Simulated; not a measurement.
**Electron masses and the choice of a transistor channel**

Plane-wave DFT, PBE, scalar-relativistic PAW potentials, cutoff 420 eV, no spin-orbit coupling; no spin polarisation. Relaxed crystals whose conduction band edge is a single valley at Γ; masses by central differences along the Cartesian axes of the standard setting. A star marks a structure that wasn't matched here to a measured phase, so it may never have been made and needn't be stable; unstarred phases aren't always the most stable ones.

```csv
crystal,gap (eV),gap kind,m_x,m_y,m_z (mₑ)
Si₃N₄ (P6_3/m),4.25,indirect,1.46,1.46,0.218
ZnSe (F-43m),1.15,direct,0.0906,0.0906,0.0906
AlGaN₂ (P3m1)*,2.69,direct,0.224,0.224,0.223
MgO (Fm-3m),4.46,direct,0.337,0.337,0.337
```

Question: Take a film 3 nm thick, normal along z, current along x, at 300 K. Work out the injection velocity, the density-of-states capacitance and the confinement shift.

Answer: For a non-degenerate gas v_T = √(2k_BT/πm_x) = 5.38×10⁶ cm/s ÷ √(m_x/mₑ); one valley with both spins has C_Q = e²√(m_x m_y)/πħ² = 66.9 μF/cm² × √(m_x m_y)/mₑ; hard walls lift the first subband by ħ²π²/(2m_z t²) = 376 meV nm² ÷ (t² m_z/mₑ).
| crystal | v_T (10⁷ cm/s) | C_Q (μF/cm²) | shift (meV) |
| --- | --- | --- | --- |
| Si₃N₄ (P6_3/m) | 0.45 | 97.7 | 192 |
| ZnSe (F-43m) | 1.79 | 6.1 | 461 |
| AlGaN₂ (P3m1)* | 1.14 | 15.0 | 187 |
| MgO (Fm-3m) | 0.93 | 22.5 | 124 |

Question: With a gate oxide of 1 nm equivalent thickness (3.45 μF/cm²), which gives the most current per gate overdrive in the ballistic limit?

Answer: The gate capacitance is the series value C_G = 1/(1/C_ox + 1/C_Q), and the current goes as C_G v_T: ZnSe (F-43m) 1.00, AlGaN₂ (P3m1)* 0.81, MgO (Fm-3m) 0.71, Si₃N₄ (P6_3/m) 0.38 (relative). For an isotropic mass C_G v_T peaks where C_Q = C_ox, at about 0.05 mₑ. The lightest mass wins here, since its C_Q of 6.1 μF/cm² costs less than its speed gains. C_Q is the degenerate value and v_T the non-degenerate one; at high drain bias only forward-going states fill, which halves C_Q, while degeneracy raises the velocity, so values within about 10 % of each other aren't ranked. Scattering and the charge centroid are left out, and so are side valleys, which confinement lifts less and can make the lowest. Members with gaps over 3 eV here are hard to dope and contact. Where the shift is over a third of the gap (ZnSe (F-43m)) the band isn't parabolic that far up, so the true shift is smaller and the mass larger. Semilocal functionals give gaps too small and so, as a rule, masses too light.

Cost: about 6.2 core-minutes for the runs cited, on Intel Xeon Processor @ 2.50GHz (Skylake/Cascade Lake), Arm Neoverse V1, Intel Xeon Platinum 8375C (Ice Lake) and other processors (shared hosts).